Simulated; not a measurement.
## LiMg: distorted cells

These are results of an electronic-structure code, DFT PBEsol, scalar-relativistic, plane waves, PAW, not measurements.

Settings: cutoff 420 eV, Γ-centred mesh 12×12×12 on the computed 2-atom cell, Gaussian smearing of 0.10 eV; no spin polarisation.

Reference cell:

```
Li Mg
1.0
     3.37819    0.00000    0.00000
     0.00000    3.37819    0.00000
     0.00000    0.00000    3.55261
Li Mg
1 1
Direct
  0.00000 0.00000 0.00000
  0.50000 0.50000 0.50000
```

Each variant moves atoms of this cell by the vectors given, if any (Å), and then applies a symmetric strain (tensor components, Cartesian axes). The reference cell isn't relaxed at this level. Energies are per atom at zero smearing, counted from the lowest variant. Pressure is positive in compression.

1. strain (xx yy zz yz xz xy, %) 1.03 1.03 -4.97 0.00 0.00 0.00
2. strain (xx yy zz yz xz xy, %) -1.96 -1.96 7.04 0.00 0.00 0.00
3. strain (xx yy zz yz xz xy, %) 4.46 4.46 -1.54 0.00 0.00 0.00

| result | ΔE (meV/atom) | P (GPa) |
| --- | --- | --- |
| A | 0.0 | 0.32 |
| B | 12.5 | -2.00 |
| C | 8.6 | -0.94 |

(1) Which variant gave which result?

Results:

(1) A is 1, B is 3, C is 2. The pressure falls as the cell grows: from the smallest volume to the largest the variants are 1, 2, 3.

Timing: 3 timed runs behind this (PBEsol single point; inputs of 2 atoms) took 1.6 to 1.8 s of wall time each, on one thread (processor not recorded). The program was a development build.
